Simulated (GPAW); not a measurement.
Here is a GPAW 26.7.0 calculation.

Contents of run.py:

```python
from ase import Atoms
from ase.eos import EquationOfState
from ase.io import Trajectory
from ase.units import GPa
from gpaw import GPAW, PW

atoms = Atoms(['Pb', 'I', 'I'],
              cell=[[4.555, 0.0, 0.0],
                    [-2.2775, 3.9447457142, 0.0],
                    [0.0, 0.0, 6.977]],
              scaled_positions=[[0.0, 0.0, 0.0],
                                [0.6666666667, 0.3333333333, 0.735],
                                [0.3333333333, 0.6666666667, 0.265]],
              pbc=True)

traj = Trajectory('eos.traj', 'w')
volumes, energies = [], []
for x in [0.94, 0.96, 0.98, 1.0, 1.02, 1.04, 1.06]:
    a = atoms.copy()
    a.set_cell(atoms.cell * x**(1 / 3), scale_atoms=True)
    calc = GPAW(mode=PW(600),
                xc='LDA',
                kpts={'size': (6, 6, 3), 'gamma': True},
                occupations={'name': 'fermi-dirac', 'width': 0.05},
                nbands=25,
                convergence={'density': 1e-05, 'energy': 1e-05},
                maxiter=150,
                txt=f'eos-{x:.2f}.txt')
    a.calc = calc
    energies.append(a.get_potential_energy(force_consistent=True))
    volumes.append(a.get_volume())
    p = -a.get_stress()[:3].mean() / GPa
    calc.write(f'eos-{x:.2f}.gpw')
    traj.write(a)
    print(f'{x:.2f} {volumes[-1]:10.4f} A^3 {energies[-1]:14.6f} eV {p:9.3f} GPa', flush=True)

v0, e0, B = EquationOfState(volumes, energies, eos='birchmurnaghan').fit()
print(f'V0 = {v0:.4f} A^3, E0 = {e0:.6f} eV, B0 = {B / GPa:.2f} GPa')
```

Potentials or basis: the program's PAW data sets (release 1.2.1) made for this functional, pw.

Launch:

```sh
$ OMP_NUM_THREADS=1 python run.py
```

Predict the equilibrium volume.

40.25 Å³/atom.

What does it give for the pressure derivative of the bulk modulus?

4.7.

Energy against volume, from the lowest point:
| volume (Å³/atom) | energy (meV/atom) |
| --- | --- |
| 39.281 | 2.32 |
| 40.117 | 0.00 |
| 40.953 | 1.11 |
| 41.788 | 5.27 |
| 42.624 | 12.15 |
| 43.460 | 21.42 |
| 44.296 | 32.83 |

Caveat: the cell was scaled at fixed shape and fractional positions, which overstates the stiffness of a crystal with free parameters, most of all of layers and chains. The run has no spin-orbit coupling, so splittings on I, Pb are missing.

The LDA equation of state behind this (3 atoms in its input) needed 7.1 min of wall time on one thread of Intel Xeon at 2.5 GHz (Skylake/Cascade Lake). The host was shared with other jobs.
